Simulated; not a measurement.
The cell is COD entry 2310909, as deposited and not checked against the literature; nothing was relaxed.

A run of the program printed the following.

```
Tl: projections on atomic orbitals take those of the free atom 1s2 2s2 2p6 3s2 3p6 3d10 4s2 4p6 4d10 4f14 5s2 5p6 5d10 6s2 6p1, of charge +0.00 (hamiltonian.pseudopotentials.projection_atoms)
Sb: projections on atomic orbitals take those of the free atom 1s2 2s2 2p6 3s2 3p6 3d10 4s2 4p6 4d10 5s2 5p3, of charge +0.00 (hamiltonian.pseudopotentials.projection_atoms)
Te: projections on atomic orbitals take those of the free atom 1s2 2s2 2p6 3s2 3p6 3d10 4s2 4p6 4d10 5s2 5p4, of charge +0.00 (hamiltonian.pseudopotentials.projection_atoms)
LAPW: plane waves up to 7.340 Å⁻¹, error target 5.0e-4 eV per atom; small_component_spin mean_spin; Sb in spheres of 1.564 Å, 23 of its electrons in bands, Dirac shells []; Te in spheres of 1.549 Å, 24 of its electrons in bands, Dirac shells []; Tl in spheres of 1.615 Å, 35 of its electrons in bands, Dirac shells []
Engine: dft
Pseudopotentials: kind: all_electron
Pseudopotential: Tl, LAPW, valence charge 35, Koelling and Harmon's equation, gaussian nucleus
Pseudopotential: Sb, LAPW, valence charge 23, Koelling and Harmon's equation, gaussian nucleus
Pseudopotential: Te, LAPW, valence charge 24, Koelling and Harmon's equation, gaussian nucleus
Functional definition: PBE
  parameter kappa = 0.804
  parameter beta = 0.06672455060314922
  exchange = pbe_x(kappa = kappa, mu = beta*pi^2/3)
  correlation = pbe_c(beta = beta)
Crystal: 4 atoms, lattice volume = 131.719 Å³
Basis set: ecut = 205.25527158365324 eV, 865 PW (Γ), FFT grids on a1−a3, a2−a3, a3, exchange–correlation at level 2
Bands: 64, of which v1, the nominal top of the filled ones, is band 53 counted from 1 (52 counted from 0)
Symmetry: 12 space group operations
Space group: R-3m (ITA 166), of the structure as read, at distance tolerance 5.1e-5 Å
k-points: 116 of 1000
Non-local potential: Tl, projectors of the file, none
Non-local potential: Sb, projectors of the file, none
Non-local potential: Te, projectors of the file, none
Initial density: superposition of atomic densities (chi_scale 0.1, normalization cell, long waves kept (reshape's long-wave potential 0.52 eV rms))
Initial wavefunctions: plane waves of lowest kinetic energy (no species holds an atomic orbital)
Functional: x = pbe(κ = 0.804, μ = 0.2195149727645171), c = pbe(β = 0.06672455060314922)
iter 1 solved again at ethr=5.90e-4 eV; its pass at ethr=1.00e-1 eV (dr2=6.26e-1 eV) is discarded
SCF iter   1: F=—  HF=-1096914.162499 eV  |F-HF|=—  |Δ(HF+E_count)|=         —  Δρ=1.38e-2  dr2=6.26e-1  ethr=5.90e-4  ⟨swp⟩=2.5  Hψ=46223  notcnv=0
preconditioner: auto → Kerker (q_TF=auto, 2.631 Å⁻¹)  [metal: Δε(μ)=0.107 eV  Ē_g=11.861 eV  σ=0.050 eV  W_gap=0.46  n_scr=36 (ndim 8)  ℏωp=17.7 eV  f_vac=0.085  D(μ)=0.03/eV (n_scr^D=0)]
SCF iter   2: F=—  HF=-1096914.026630 eV  |F-HF|=—  |Δ(HF+E_count)|=   1.36e-1  Δρ=8.19e-3  dr2=2.01e-1  ethr=5.90e-4  ⟨swp⟩=2.0  Hψ=23086  notcnv=0
preconditioner: auto → Resta (q_TF=auto, 2.631 Å⁻¹)  ε∞=3.2  [insulator: Δε(μ)=0.235 eV  Ē_g=11.906 eV  σ=0.050 eV  W_gap=0.53  n_scr=36 (ndim 8)  ℏωp=17.7 eV  f_vac=0.092  D(μ)=0.03/eV (n_scr^D=0)  ε∞_Penn≈3.2]
SCF iter   3: F=—  HF=-1096914.002563 eV  |F-HF|=—  |Δ(HF+E_count)|=   2.41e-2  Δρ=3.30e-3  dr2=2.98e-2  ethr=1.89e-4  ⟨swp⟩=2.0  Hψ=21874  notcnv=0
iter 4 solved again at ethr=6.94e-7 eV; its pass at ethr=2.81e-5 eV (dr2=7.35e-4 eV) is discarded
SCF iter   4: F=—  HF=-1096914.012750 eV  |F-HF|=—  |Δ(HF+E_count)|=         —  Δρ=6.10e-4  dr2=7.37e-4  ethr=6.94e-7  ⟨swp⟩=2.0  Hψ=37842  notcnv=0
the basis was enlarged: its passes take 70.6 KiB over the memory plan, 1 of 1 planned eigensolver slots
SCF iter   5: F=—  HF=-1096914.008876 eV  |F-HF|=—  |Δ(HF+E_count)|=   3.87e-3  Δρ=2.57e-4  dr2=1.96e-4  ethr=6.94e-7  ⟨swp⟩=3.0  Hψ=22789  notcnv=0
SCF iter   6: F=—  HF=-1096914.008938 eV  |F-HF|=—  |Δ(HF+E_count)|=   6.29e-5  Δρ=1.46e-4  dr2=6.28e-5  ethr=1.85e-7  ⟨swp⟩=2.9  Hψ=22109  notcnv=0
SCF iter   7: F=—  HF=-1096914.008997 eV  |F-HF|=—  |Δ(HF+E_count)|=   5.86e-5  Δρ=5.27e-5  dr2=7.99e-6  ethr=5.93e-8  ⟨swp⟩=3.0  Hψ=22655  notcnv=0
SCF iter   8: F=—  HF=-1096914.009005 eV  |F-HF|=—  |Δ(HF+E_count)|=   7.60e-6  Δρ=2.00e-5  dr2=1.12e-6  ethr=7.54e-9  ⟨swp⟩=3.0  Hψ=22667  notcnv=0
SCF iter   9: F=-1096914.009006 eV  HF=-1096914.009006 eV  |F-HF|=4.70e-8  |Δ(HF+E_count)|=   1.15e-6  Δρ=4.65e-6  dr2=6.40e-8  ethr=1.05e-9  ⟨swp⟩=3.0  Hψ=22967  notcnv=0
SCF 1 converged in 9 iterations: F = -1096914.009006 eV  dr2 = 6.40e-8
NSCF: frozen V_eff on 65 k-points
SCF converged after 9 iterations
Free energy (F): -1096914.009006 eV
Harris-Foulkes:  -1096914.009006 eV  (|F-HF|=4.70e-8)
Internal energy: -1096914.008668 eV  (E = F + TS)
E sigma→0 (E₀):  -1096914.008837 eV
Entropy (-TS):   -0.000338 eV (-0.085 meV/atom)
Fermi energy:    11.784295 eV
--- Per-component energies (eV) ---
  E_band       = -5059.997515
  E_kinetic    = 1208929.847458
  E_xc         = -24582.785618
  E_electrostatic = -2281261.070508  (all electrons and nuclei)
  E_smearing   = -0.000338  (= −TS)
  E_closure    = 0.000000  (closes the sum)
  E_atoms      = -1096900.537915  (free atoms, spherical and without spin; not in F)
  Σ components = -1096914.009006   (vs F -1096914.009006, Δ=0.00e0)
  Basis errors (estimates in eV, not in F): energy 1.9e-4 per atom: plane waves 1.8e-4 (9.5e-5 summed), levels above the bands 2.5e-66, relativity 7.6e-9, radial functions 1.2e-5, core shells 3.8e-8; eigenvalues (radial functions only) 2.1e-6; not estimated: angular momenta, meshes, grids; target (lapw.basis_error) 5.0e-4; muffin-tin radii Sb 1.564 Å, Te 1.549 Å, Tl 1.615 Å
--- Forces (eV/Å), atoms counted from 1 ---
  atom   1  Tl    -0.00000000     0.00000000     0.00000000
  atom   2  Sb     0.00000000     0.00000000    -0.00000000
  atom   3  Te    -0.00000000    -0.00000000    -0.29402491
  atom   4  Te     0.00000000     0.00000000     0.29402491
  max |Σ_I F_I| component: 5.55e-17 eV/Å
--- Stress (GPa, compression-positive) ---
        1.580568       0.000000       0.000000
        0.000000       1.580568       0.000000
        0.000000       0.000000       1.093090
  P = ⅓ Tr σ = 1.4181 GPa (14.181 kbar)
--- Band table (eV; the first three rows and the last of 116) ---
  k-point 0: bands = ["-147.7415", "-147.7415", "-133.2227", "-114.7754", "-98.0840", "-98.0837", "-98.0799", "-98.0799", "-98.0788", "-98.0788", "-98.0786", "-97.7813", "-97.7813", "-97.7785", "-97.7785", "-97.7785", "-97.7785", "-86.1925", "-86.1925", "-86.1910", "-60.0181", "-60.0181", "-60.0054", "-25.1103", "-25.1103", "-25.1098", "-25.1098", "-25.1088", "-25.1085", "-25.1056", "-25.1056", "-25.1053", "-25.1053", "-17.9888", "-17.9888", "-17.9871", "-17.9839", "-17.9839", "-1.0442", "0.4035", "0.4035", "0.4456", "0.4462", "0.4614", "0.4614", "3.0443", "6.6214", "9.4314", "9.5984", "9.5984", "10.4035", "10.4035", "11.8128", "11.8226", "12.3815", "12.3815", "15.8589", "16.1274", "16.1274", "16.7448", "17.1074", "17.1074", "18.7328", "19.2149"]
  k-point 1: bands = ["-147.7415", "-147.7415", "-133.2227", "-114.7754", "-98.0840", "-98.0837", "-98.0799", "-98.0799", "-98.0788", "-98.0788", "-98.0786", "-97.7813", "-97.7813", "-97.7785", "-97.7785", "-97.7785", "-97.7785", "-86.1925", "-86.1925", "-86.1910", "-60.0182", "-60.0181", "-60.0054", "-25.1103", "-25.1103", "-25.1099", "-25.1098", "-25.1087", "-25.1084", "-25.1056", "-25.1055", "-25.1053", "-25.1052", "-17.9888", "-17.9885", "-17.9869", "-17.9841", "-17.9839", "-0.9626", "0.2772", "0.4081", "0.4438", "0.4502", "0.4619", "0.6282", "3.0750", "6.3613", "9.3024", "9.4078", "9.4113", "10.1397", "10.3482", "11.1593", "12.4210", "12.6041", "13.2458", "15.2864", "15.7766", "15.9617", "16.6277", "17.1524", "17.4484", "19.0488", "19.4530"]
  k-point 2: bands = ["-147.7415", "-147.7415", "-133.2227", "-114.7754", "-98.0840", "-98.0837", "-98.0799", "-98.0799", "-98.0788", "-98.0788", "-98.0786", "-97.7813", "-97.7813", "-97.7785", "-97.7785", "-97.7785", "-97.7785", "-86.1925", "-86.1925", "-86.1910", "-60.0182", "-60.0182", "-60.0054", "-25.1103", "-25.1103", "-25.1100", "-25.1098", "-25.1086", "-25.1083", "-25.1055", "-25.1053", "-25.1053", "-25.1050", "-17.9890", "-17.9878", "-17.9865", "-17.9847", "-17.9839", "-0.7278", "0.1817", "0.4176", "0.4376", "0.4631", "0.4658", "0.8323", "3.1023", "5.9045", "8.1437", "9.0305", "9.2783", "10.1702", "10.3747", "10.8666", "12.9070", "13.0898", "13.1926", "15.4926", "15.7282", "15.7296", "16.1618", "17.6292", "18.1868", "18.4390", "19.3691"]
  k-point 115: bands = ["-147.7415", "-147.7415", "-133.2227", "-114.7754", "-98.0840", "-98.0837", "-98.0799", "-98.0799", "-98.0788", "-98.0788", "-98.0786", "-97.7813", "-97.7813", "-97.7785", "-97.7785", "-97.7785", "-97.7785", "-86.1925", "-86.1925", "-86.1910", "-60.0181", "-60.0181", "-60.0054", "-25.1103", "-25.1103", "-25.1099", "-25.1099", "-25.1087", "-25.1086", "-25.1056", "-25.1056", "-25.1053", "-25.1053", "-17.9888", "-17.9888", "-17.9871", "-17.9839", "-17.9839", "-0.9091", "0.0846", "0.4036", "0.4036", "0.4522", "0.4614", "0.4614", "3.8120", "5.6301", "9.6380", "9.6380", "10.2666", "10.2666", "10.3190", "10.7775", "12.7282", "12.7282", "12.9698", "14.7906", "15.3130", "15.3130", "17.2619", "17.2673", "17.5912", "17.5912", "19.0681"]
--- Löwdin populations: 4 sites ---
  site symbol       q [e]
     0     Tl     81.1512
     1     Sb     50.6792
     2     Te     52.0266
     3     Te     52.0266
  spilling = 0.000493 (of n_electrons = 236.000000)
```

The cell and starting positions:

```
CELL_PARAMETERS angstrom
2.21250 1.27739 7.76767
-2.21250 1.27739 7.76767
0.00000 -2.55477 7.76767
ATOMIC_POSITIONS crystal
Tl 0.00000 0.00000 0.00000
Sb 0.50000 0.50000 0.50000
Te 0.24300 0.24300 0.24300
Te 0.75700 0.75700 0.75700
```

Parts of the input that the log doesn't repeat:

```yaml
  band_path:
    path:
      - [0.0, 0.0, 0.0]
      - [0.5, 0.5, 0.5]
      - [0.8153043056, 0.1846956944, 0.5]
      - [0.5, -0.1846956944, 0.1846956944]
      - [0.5, 0.0, 0.0]
      - [0.0, 0.0, 0.0]
      - [0.3423478472, -0.3423478472, 0.0]
      - [0.6576521528, 0.0, 0.3423478472]
      - [0.5, 0.0, 0.5]
    npoints: 8
output:
  forces: true
  stress: true
  eigenvalues: true
  populations: true
  dos: { projected: true, de: 0.2, e_range: [-14, 8] }
```

(1) Write the input that produced this log.

## Answers

(1) 
```yaml
crystal:
  lattice:
    - [2.2124994778, 1.2773871691, 7.76767]
    - [-2.2124994778, 1.2773871691, 7.76767]
    - [0.0, -2.5547743382, 7.76767]
  atoms:
    - { symbol: Tl, position: [0.0, 0.0, 0.0] }
    - { symbol: Sb, position: [0.5, 0.5, 0.5] }
    - { symbol: Te, position: [0.243, 0.243, 0.243] }
    - { symbol: Te, position: [0.757, 0.757, 0.757] }
kpoints:
  mp_grid: { grid: [10, 10, 10] }
  band_path:
    path:
      - [0.0, 0.0, 0.0]
      - [0.5, 0.5, 0.5]
      - [0.8153043056, 0.1846956944, 0.5]
      - [0.5, -0.1846956944, 0.1846956944]
      - [0.5, 0.0, 0.0]
      - [0.0, 0.0, 0.0]
      - [0.3423478472, -0.3423478472, 0.0]
      - [0.6576521528, 0.0, 0.3423478472]
      - [0.5, 0.0, 0.5]
    npoints: 8
scf:
  occupations: { method: fermi_dirac, width: 0.05 }
hamiltonian:
  xc: pbe
  pseudopotentials: { kind: all_electron, lapw: { basis_error: 0.0005 } }
output:
  forces: true
  stress: true
  eigenvalues: true
  populations: true
  dos: { projected: true, de: 0.2, e_range: [-14, 8] }
```
This is the input that was run; digits and keys that the log doesn't show could differ in an equivalent one.

Run time: the run behind this (4 atoms in its input) took 2.7 min on one thread (processor not recorded). The program was a development build.
